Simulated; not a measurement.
## Course of a relaxation: SnCl₂

A trial structure of SnCl₂ was built thus: random cell by space group and Wyckoff sites (P-42_1m, No. 113). The dimensions are guesses.

```
Sn Cl
1.0
     6.41558    0.00000    0.00000
     0.00000    6.41558    0.00000
     0.00000    0.00000    5.02399
Sn Cl
2 4
Cartesian
  0.0000 0.0000 2.5120
  3.2078 3.2078 2.5120
  1.5562 4.7640 1.4703
  4.8593 1.6516 1.4703
  4.7640 4.8593 3.5537
  1.6516 1.5562 3.5537
```

Theory: DFT PBE, scalar-relativistic, plane waves, PAW. Cutoff 420 eV, Gaussian smearing, Γ-centred meshes. Cell and atoms relax first on a coarse mesh and then on a converged one. In between, the cell is made exact in the group found at 0.06 Å. The steps can't lower the symmetry of their start. No spin polarisation.

Steps on the 4×4×4 mesh (6 atoms, 11 steps). The free energy counts from the last step; the plane-wave basis is renewed at times, which shifts energy and pressure.

```csv
step,ΔF (meV/atom),V (Å³/atom),P (GPa),largest force component (eV/Å)
1,272.6,34.46,9.14,1.420
2,33.9,38.45,1.73,0.371
3,14.7,38.28,0.14,0.041
4,13.8,37.97,-0.03,0.002
5,11.9,37.02,-0.23,0.039
6,8.3,35.49,-0.22,0.025
7,4.3,33.84,-0.11,0.006
8,1.2,32.16,0.19,0.046
9,0.5,31.85,0.10,0.024
10,0.1,31.34,0.07,0.008
11,0.0,31.34,0.05,0.008
```

The relaxed structure, after a last relaxation on the converged mesh:

```cif
data_structure
_symmetry_space_group_name_H-M 'P-42_1m'
_symmetry_Int_Tables_number 113
_cell_length_a 6.8177
_cell_length_b 6.8177
_cell_length_c 4.0467
_cell_angle_alpha 90.000
_cell_angle_beta 90.000
_cell_angle_gamma 90.000
_cell_volume 188.09
loop_
_atom_site_label
_atom_site_type_symbol
_atom_site_symmetry_multiplicity
_atom_site_Wyckoff_symbol
_atom_site_fract_x
_atom_site_fract_y
_atom_site_fract_z
_atom_site_occupancy
Sn1 Sn 2 b 0.00000 0.00000 0.50000 1
Cl1 Cl 4 e 0.26044 0.76044 0.16251 1
```

The symmetry stays P-42_1m (No. 113). The volume per atom shrinks by 9.0 %, from 34.5 to 31.3 Å³. The shortest distance goes from 2.50 Å (Sn–Cl) to 2.77 Å (Sn–Cl). The ratio c/a of the conventional cell changes by a factor of 0.76. The energy falls by about 0.27 eV/atom (the start's value is from the coarse mesh). The end is written in a standard setting, so origin, axes and order of atoms can differ from the start's. Around Sn lie 4 Cl at 2.77 Å; Cl has 2 Sn at 2.77 Å.

```
Volume per atom                          : 31.3 Å³
Density                                  : 3.3 g/cm³
Energy over the elements                 : −0.922 eV/atom
Gap on the 4×4×8 mesh of the 6-atom cell : 0.73 eV
```

The zero of energy is the elements' standard structures at the same level (Cl₂ as a molecule); no fitted shifts are applied. The references include grey tin.

The last run used Gaussian smearing of 0.02 eV. No dispersion correction is applied, so the spacing and binding between layers, chains or molecules are poorly described. Kohn–Sham gaps at this level usually fall short of measured ones. Symmetry constrained the relaxation, so the result can be a saddle point. In all, the 3 runs took 2.1 min on 1 thread of Intel(R) Xeon(R) Platinum 8488C (Sapphire Rapids), with other jobs on the host. Another cell of SnCl2 relaxed alike, in Pnma (a cell as deposited in COD), lies 125 meV/atom lower, so this cell isn't the stable form at this level.
